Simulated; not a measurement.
Pt interstitial in LaSiPt, calculated

Computed with a plane-wave PAW code (scalar-relativistic, PAW set soft_2): PBEsol, no spin polarisation, 420 eV cutoff, k-mesh 3×3×3.

The relaxed host crystal (no gap at this level of theory):

```
La Pt Si
1.0
    -2.11569    2.11569    7.23643
     2.11569   -2.11569    7.23643
     2.11569    2.11569   -7.23643
La Pt Si
2 2 2
Cartesian
  0.0000 0.0000 1.1490
  0.0000 2.1157 4.7672
  0.0000 0.0000 9.6645
  2.1157 0.0000 6.0463
  0.0000 0.0000 7.2341
  2.1157 0.0000 3.6159
```

Supercell of 30 atoms, rows of the matrix [[2,1,3],[1,-2,-1],[-1,1,-1]] times the cell vectors; Pt interstitial at (0.625, 0.125, 0.500) in fractions of the cell above. Atoms are relaxed at the host's cell, from a start shaken by 0.05 Å near the defect.

Nearest atoms to the added Pt: relaxed Si 2.40 Å, La 2.60 Å, Pt 2.62 Å, La 2.70 Å, Si 2.71 Å, Pt 2.74 Å, Pt 2.75 Å.

| charge | gap of the cell on the mesh (eV) |
| --- | --- |
| 0 | 0.00 |

Formation energy of the neutral defect: 1.59 eV, taking atoms from and to the elements' standard states (no corrections for gases), so it belongs to those chemical potentials alone.

Relaxed cell at charge 0:

```
LaSiPt Pt_i charge 0
1.0
     4.2314    8.4628    0.0000
    -8.4628    4.2314    0.0000
     2.1157   -6.3471    7.2364
La Pt Si
10 11 10
Direct
  0.8859 0.4857 0.1662
  0.0445 0.0648 0.1638
  0.2657 0.6701 0.1483
  0.5277 0.3378 0.1735
  0.6807 0.8861 0.1597
  0.5249 0.4173 0.6425
  0.7520 0.0401 0.6910
  0.9194 0.6323 0.6619
  0.1415 0.2338 0.6700
  0.3270 0.8390 0.6730
  0.5038 0.0226 0.3587
  0.6549 0.7001 0.3380
  0.8658 0.2694 0.3381
  0.0646 0.8642 0.3339
  0.2674 0.4799 0.3457
  0.5169 0.2238 0.8280
  0.7067 0.8122 0.8296
  0.9168 0.4091 0.8355
  0.1139 0.0144 0.8275
  0.3174 0.6214 0.8267
  0.3322 0.1763 0.2031
  0.2744 0.8812 0.9935
  0.5168 0.5204 0.9919
  0.6920 0.1025 0.9957
  0.8839 0.6870 0.9946
  0.1202 0.3003 0.0150
  0.3503 0.0329 0.4977
  0.5401 0.6656 0.4997
  0.7547 0.2440 0.5007
  0.9493 0.8461 0.4995
  0.1407 0.4569 0.4987
```

Caveats: small supercell, so energies and levels can be off by tenths of an eV; one random start near the defect, so other minima are possible.

Wall time of the runs, where recorded: PBEsol single point (30 atoms), 8.6 s; PBEsol cell relaxation (6 atoms), 29 s; PBEsol relaxation (31 atoms), 5.7 min. They ran on 8 threads of Intel Xeon Platinum 8488C (Sapphire Rapids). Launch command: `dft run input.yaml --threads 8 --pin off --max-ram 14336MiB --backend cpu --events-out ev --progress --plain --runs-dir out`. This isn't a like-for-like benchmark. The machines were shared with other jobs. The program was a development build.
